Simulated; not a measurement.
The calculation used DFT PBE, scalar-relativistic, plane waves, PAW. Settings: cutoff 420 eV, Γ-centred meshes spaced at most about 0.3 Å⁻¹ (2π included), Gaussian smearing. No spin polarisation.

Temperature and zero-point effects are left out.

Two relaxed structures of CsGeBr₃:

A.

```
CELL_PARAMETERS angstrom
4.33326 2.50181 8.40885
-4.33326 2.50181 8.40885
0.00000 -5.00362 8.40885
ATOMIC_POSITIONS crystal
Cs 0.50000 0.50000 0.50000
Cs 0.00000 0.00000 0.00000
Ge 0.75000 0.75000 0.75000
Ge 0.25000 0.25000 0.25000
Br 0.05202 0.44798 0.75000
Br 0.75000 0.05202 0.44798
Br 0.44798 0.75000 0.05202
Br 0.94798 0.55202 0.25000
Br 0.25000 0.94798 0.55202
Br 0.55202 0.25000 0.94798
```

B.

```
CELL_PARAMETERS angstrom
5.60759 0.00000 0.00000
0.00000 5.60759 0.00000
0.00000 0.00000 5.60759
ATOMIC_POSITIONS crystal
Cs 0.00000 0.00000 0.00000
Ge 0.50000 0.50000 0.50000
Br 0.50000 0.50000 0.00000
Br 0.50000 0.00000 0.50000
Br 0.00000 0.50000 0.50000
```

Problem. Which is lower in energy, and by how much?

Solution. B is lower, by 186 meV/atom. A has the calcite type, space group R-3c (No. 167), 54.7 Å³/atom and a gap of 1.62 eV on its mesh; B has the cubic perovskite type, space group Pm-3m (No. 221), 35.3 Å³/atom and a gap of 0.75 eV. Counting Br atoms around Cs and Ge (those within 1.25 times the shortest such distance or 1.15 times the sum of covalent radii, 1.27 where that leaves under three), A has Cs 6, Ge 3 and B has Cs 12, Ge 6. The denser one is the lower, and pressure would at first widen the difference. In A, around Cs lie 6 Br at 3.69 Å; around Ge lie 3 Br at 2.62 Å; Br has 1 Ge at 2.62 Å and 2 Cs at 3.69 Å. In B, Cs has 12 Br at 3.97 Å; Ge is surrounded by 6 Br at 2.80 Å; Br has 2 Ge at 2.80 Å, 4 Cs at 3.97 Å and 8 Br at 3.97 Å. Origin: A, invented; B, reached from a Materials Project cell. The lowest form computed isn't among them: it has space group R3m (No. 160), 38.3 Å³/atom, is reached from a Materials Project cell and lies 18 meV/atom below the best shown.

Kohn–Sham gaps at this level usually fall short of measured ones. Cells relaxed within their symmetry can be saddle points. Some candidate types were left out of the draw beforehand, so a known form may be missing.
